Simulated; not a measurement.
TlF (started from an entry of an open crystallographic database), relaxed with r2SCAN+rVV10, was run in a PAW code under altered settings. All numbers are computed, without spin polarisation but where a row says otherwise.

```yaml
crystal:
  lattice:
    - [-1.94872, 1.94872, 2.75708]
    - [1.94872, -1.94872, 2.75708]
    - [1.94872, 1.94872, -2.75708]
  atoms:
    - { symbol: Tl, position: [0.00000, 0.00000, 0.00000] }
    - { symbol: F, position: [0.50000, 0.50000, 0.00000] }
```

The base run's other keys:
```yaml
kpoints:
  mp_grid: { grid: [6, 6, 6] }
hamiltonian:
  xc: r2scan
scf:
  occupations: { method: fixed }
  n_extra_bands: 4
```

It takes 7 iterations with 1067 plane waves at 500 eV and 30 k points, and leaves a mean stress of +1.22 GPa. The gap over this mesh is 2.274 eV. It ran on 4 threads of Arm Neoverse N1, with other jobs on the host.

Outcomes, with energy and stress as changes against the base:
```
                                               setting            outcome  ΔF (meV/atom)  Δ mean stress (GPa)  gap on the mesh (eV)  iterations  wall time
                                    basis.ecutwfc: 600          converged           -2.2                -0.01                 2.274           7      2.4 s
                                 scf.mixing.beta: 0.05          converged            0.0                 0.00                 2.274           9      2.1 s
                       kpoints.mp_grid.grid: [2, 2, 2]          converged           +140                +3.19                 2.238           6      1.1 s
                       kpoints.mp_grid.grid: [8, 8, 1]  converged, warned           -202                -3.67                 2.070           8      1.9 s
                                   scf.mixing.ndim: 30          converged            0.0                 0.00                 2.274           7      1.9 s
               scf.occupations: methfessel_paxton 0.05          converged            0.0                 0.00                 2.274           7      1.9 s
                       scf.occupations: gaussian 0.001          converged            0.0                 0.00                 2.274           7      1.9 s
hamiltonian.pseudopotentials: nc (cutoff then 1250 eV)          converged              –                -0.04                 2.293          10        8 s
              scf.occupations: methfessel_paxton 0.001          converged            0.0                 0.00                 2.274           7      1.9 s
                 scf.convergence.dr2_threshold: 0.0001  converged, warned            0.0                  0.0                 2.274           6        2 s
                                      basis.xc_grid: 3          converged            0.0                 0.00                 2.274           7      1.8 s
                    kpoints.mp_grid.shift: [0, 0, 0.5]  converged, warned           -0.1                 0.00                 2.904           7      2.4 s
                kpoints.mp_grid.shift: [0.5, 0.5, 0.5]          converged           -0.1                 0.00                 2.904           7      1.9 s
                                       scf.max_iter: 3      not converged              –                    –                     –           3      1.4 s
```
A dash marks a value that wasn't obtained or can't be compared. Stress is positive in compression. Its mean hides that meshes of lower symmetry stress the axes unequally. The base took 1.9 s.

- kpoints.mp_grid.grid: [2, 2, 2]. The free energy moves by +140 meV an atom, the mean stress by +3.19 GPa and the gap on the mesh by -0.036 eV (to 2.238). The mesh is too coarse.
- kpoints.mp_grid.grid: [8, 8, 1]. The free energy moves by -202 meV an atom, the mean stress by -3.67 GPa and the gap on the mesh by -0.204 eV (to 2.070). The mesh breaks the crystal's symmetry, so the stress, and any force that symmetry no longer fixes, lose it too. The mesh is too coarse. Warned: symmetry narrowed by mesh.
- scf.convergence.dr2_threshold: 0.0001. It converges in 6 iterations against the base's 7. Even so loose a threshold leaves the results unchanged here, which can't be counted on. Warned: force scf threshold loose, stress scf threshold loose.
- kpoints.mp_grid.shift: [0, 0, 0.5]. The free energy moves by -0.1 meV an atom, the mean stress by 0.00 GPa and the gap on the mesh by +0.630 eV (to 2.904). The mesh breaks the crystal's symmetry, so the stress, and any force that symmetry no longer fixes, lose it too. The gap changes mostly because other points are sampled; a mesh that misses a band edge overestimates it. Warned: symmetry narrowed by mesh.
- kpoints.mp_grid.shift: [0.5, 0.5, 0.5]. The free energy moves by -0.1 meV an atom, the mean stress by 0.00 GPa and the gap on the mesh by +0.630 eV (to 2.904). The gap changes mostly because other points are sampled; a mesh that misses a band edge overestimates it.
- scf.max_iter: 3. The calculation stopped without meeting its thresholds. It stopped after 3 iterations; the base needs 7. Nothing that it printed is a property of the solid. Error: did not converge after 3 iterations: dr2 = 9.11e-4 (threshold 1.00e-7), under the density mixer `msr1`, which `scf.mixing.algorithm: auto` chose by the deck's other keys (type `scf.mixing.algorithm: msr1` to keep it) […]

Within 1 meV an atom, 0.1 GPa and 0.005 eV of the base stay: scf.mixing.beta: 0.05; scf.mixing.ndim: 30; scf.occupations: methfessel_paxton 0.05; scf.occupations: gaussian 0.001; scf.occupations: methfessel_paxton 0.001; scf.convergence.dr2_threshold: 0.0001; basis.xc_grid: 3.

Spin-orbit coupling is left out; in compounds of Pb, Bi, Tl or Hg it can lower a gap by up to about 1 eV, split its edges or invert the bands.
